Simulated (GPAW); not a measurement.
The system is TiSe.

```xyz
4
Lattice="4.1784 0.0000 0.0000 0.0000 4.1784 0.0000 0.0000 0.0000 5.9844" Properties=species:S:1:pos:R:3 pbc="T T T"
Se    0.0000    2.0892    4.5515
Se    2.0892    0.0000    1.4329
Ti    0.0000    0.0000    0.0000
Ti    2.0892    2.0892    0.0000
```

The cell comes from a database or a generator and needn't be the stable form of this composition.

* Program: GPAW 26.7.0
* Task: relaxation of cell and atoms
* Functional: PBEsol
* Dispersion: D3(BJ)+ATM
* Potentials or basis: PAW data sets generated in the run's folder for this functional
* Cutoff: 600 eV
* Basis: pw
* k mesh: 5 × 5 × 4
* Occupations: fermi-dirac, width 0.05 eV
* Spin: no spin polarisation

At the start: pressure -4.9 GPa; volume 26.12 Å³/atom.

Q: How do energy, volume and symmetry change on relaxing?

A: Over 12 steps the energy falls by 88.2 meV/atom and the volume is 19.81 Å³/atom (-24.2 %); space group P4/nmm (No. 129, to 0.05 Å).

The path:
```tsv
step	energy change (eV)	largest force (eV/Å)	pressure (GPa)	volume (Å³)
1	0.0000	0.2842	-4.87	104.48
2	-0.0257	0.1534	-4.21	103.60
3	-0.0825	0.5364	-0.47	99.01
4	-0.0895	0.5112	-0.53	98.73
5	-0.1995	0.0163	0.04	88.28
6	-0.2026	0.0661	-0.01	87.65
7	-0.2255	0.2674	-0.30	84.72
8	-0.2680	0.3438	-0.39	81.16
9	-0.2988	0.4683	-0.15	78.22
10	-0.3312	0.4045	-1.15	79.31
11	-0.3514	0.1530	-0.66	79.41
12	-0.3530	0.0217	-0.09	79.25
```

Final structure:
```
CELL_PARAMETERS angstrom
4.08638 0.00000 0.00000
0.00000 4.08638 0.00000
0.00000 0.00000 4.74576
ATOMIC_POSITIONS crystal
Se 0.00000 0.50000 0.69641
Se 0.50000 0.00000 0.30359
Ti 0.00000 0.00000 0.00000
Ti 0.50000 0.50000 0.00000
```

Caveat: the real-space grid changes only in steps as the cell moves; the volume moved by over 15 % at a fixed basis, so the end points are rough.

Run time: the GPAW run behind this (4 atoms in its input) took 2.8 min on one thread of AMD EPYC 9R45 (Zen 5). The host was shared with other jobs.
